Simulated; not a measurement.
Sc2CCl2 (P-3m1) from a database structure, relaxed with r2SCAN+rVV10, was run under altered settings. All numbers are computed, without spin polarisation but where a row says otherwise.

```
CELL_PARAMETERS angstrom
3.42718 0.00000 0.00000
-1.71359 2.96803 0.00000
0.00000 0.00000 8.86464
ATOMIC_POSITIONS crystal
Sc 0.66667 0.33333 0.63849
Sc 0.33333 0.66667 0.36151
C 0.00000 0.00000 0.50000
Cl 0.66667 0.33333 0.17413
Cl 0.33333 0.66667 0.82587
```

The base run's other keys:
```yaml
kpoints:
  mp_grid: { grid: [6, 6, 2] }
hamiltonian:
  xc: hse06
scf:
  occupations: { method: fixed }
  n_extra_bands: 5
```

It takes 21 iterations with 1757 plane waves at 420 eV and 14 k points, and leaves a mean stress of +0.56 GPa. The gap over this mesh is 1.635 eV. It ran on 4 threads of Intel(R) Xeon(R) 6975P-C (Granite Rapids), on a shared host.

Outcomes, with energy and stress as changes against the base:
```tsv
setting	outcome	ΔF (meV/atom)	Δ mean stress (GPa)	gap on the mesh (eV)	iterations	wall time
PBE hybrid, exx coeff 0.3, unscreened	converged	–	-0.3	2.647	23	14 s
hamiltonian.pseudopotentials: nc (cutoff then 1116 eV)	converged, warned	–	+0.3	1.617	26	110 s
```
A dash marks a value that wasn't obtained or can't be compared. Stress is positive in compression. The base took 15 s. The base's mesh is coarse for a hybrid, so its own values aren't converged.

- PBE hybrid, exx coeff 0.3, unscreened. That is 30 % exact exchange, at all ranges, against HSE06's 25 % screened at 0.208 1/Å. The mean stress moves by -0.3 GPa and the gap on the mesh by +1.011 eV (to 2.647). Totals of different functionals aren't comparable.
- hamiltonian.pseudopotentials: nc. Another set of potentials replaces the default one; the cutoff becomes 1116 eV and the cell holds 40 electrons (base 40). The mean stress moves by +0.3 GPa and the gap on the mesh by -0.018 eV (to 1.617). Totals and absolute levels hang on the potentials; gap and stress can be compared. Warned: metallic iterate.

The program warns that its thresholds are loose for a hybrid's stress.

The meshes of the hybrids are coarse, so their gaps aren't converged to the digits shown.
